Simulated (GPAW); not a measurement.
Runs of GPAW 26.7.0 on ScF3. The structure is cubic, space group Pm-3m (No. 221). Conventional cell: a = 4.012 Å, b = 4.012 Å, c = 4.012 Å, α = 90.00°, β = 90.00°, γ = 90.00°. Sc (site symmetry m-3m) is surrounded by 6 F at 2.01 Å. F (site symmetry 4/mmm) has 2 Sc at 2.01 Å as nearest neighbours. 

```csv
level,potentials or basis,optimizer,fmax,max steps,gap on the mesh (eV),pressure (GPa),relaxed volume (Å³/atom)
RPBE+D3(BJ),"the program's PAW data sets (release 1.2.1) made for this functional, pw",LBFGS,0.01 eV/Å,40,(b),0.0,16.43
PBEsol+D4,"PAW data sets generated in the run's folder for this functional, pw",BFGS,0.05 eV/Å,40,(c),0.0,15.96
RPBE+D4,"the program's PAW data sets (release 1.2.1) made for this functional, pw",FIRE,0.02 eV/Å,100,(a),-0.2,16.70
revPBE+D3(BJ),"the program's PAW data sets (release 1.2.1) made for this functional, pw",LBFGS,0.02 eV/Å,60,6.26,0.1,16.59
```

Alike in all rows: task relaxation of cell and atoms; no spin polarisation; cell relaxed; k mesh 7 × 7 × 7; cutoff (eV) 800; smearing fermi-dirac 0.05 eV.

Task: Estimate the missing entries.

Result: (a) 6.23; (b) 6.32; (c) 6.36.

Caveats: the real-space grid changes only in steps as the cell moves; an odd mesh through Γ misses points on the zone boundary, where band edges often lie.

Wall times with 4 atoms in the input: RPBE+D3(BJ) cell relaxation, 81 s; PBEsol+D4 cell relaxation, 82 s; revPBE+D3(BJ) cell relaxation, 82 s; RPBE+D4 cell relaxation, 6.5 min. They ran on one thread of Arm Neoverse V2. Each time covers all that its run computed. The hosts were shared, so the times are rough.
